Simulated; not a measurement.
Runs of the program on SiO2. It takes space group Ima2 (No. 46, orthorhombic). Conventional cell: a = 10.217 Å, b = 7.958 Å, c = 4.957 Å, α = 90.00°, β = 90.00°, γ = 90.00°. Si (site symmetry 1) is surrounded by 4 O at 1.61 to 1.62 Å. O (site symmetry 2) has 2 Si at 1.61 Å as nearest neighbours. O (site symmetry m) has 2 Si at 1.62 Å as nearest neighbours. O (site symmetry 1) is surrounded by 2 Si at 1.62 Å.

```csv
task,level,cell,k mesh,cutoff (eV),points for each segment of the path,mesh quality,gap on the mesh (eV),pressure (GPa),largest force (eV/Å)
single point,PBE,as given,6 × 6 × 6,250,-,not flagged,5.60,5.0,0.70
band structure,LDA,as given,6 × 6 × 6,420,10,not flagged,5.62,-2.3,0.45
band structure,r2SCAN,as given,6 × 6 × 6,500,10,not flagged,6.47,-0.9,0.40
relaxation of cell and atoms,PBEsol+D3(BJ),relaxed,6 × 6 × 6,420,-,not flagged,(a),0.0,0.01
single point,PBE,as given,3 × 3 × 3,420,-,coarse,5.79,3.0,(b)
```

Alike in all rows: potentials or basis built-in PAW; no spin polarisation; smearing fermi-dirac 0.05 eV.

Question: Fill in the values left out.

Answer: (a) 5.76; (b) 0.41.

Caveats: some runs use coarse meshes; the PAW data sets come from PBE, with cores solved anew for the run's functional, which leaves a small shift of forces and pressure (some runs); the pressure holds a Pulay correction of +54.3 GPa for the finite cutoff (some runs); the cutoff lies under the one recommended for these potentials (some runs); the plane-wave basis is chosen anew once the cell has moved, so the energies of steps on either side of that aren't comparable (some runs); odd divisions of the mesh miss points on the zone boundary, where band edges often lie, so the gap on the mesh can be too wide (some runs).

A k mesh can miss the band edges.

Wall times with 12 atoms in the input: PBE single point (2 runs), 2.5 to 5.5 s each; r2SCAN band structure, 76 s; LDA band structure, 77 s; PBEsol+D3(BJ) cell relaxation, 3.5 min. They ran on 4 threads of Arm Neoverse V1. Launch command: `dft run input.yaml --threads 4 --pin off --max-ram 11264MiB --backend cpu --events-out ev --progress --plain --runs-dir out`. The times give a sense of scale, and aren't a controlled comparison. The hosts were shared, so the times are rough. The program was a development build.
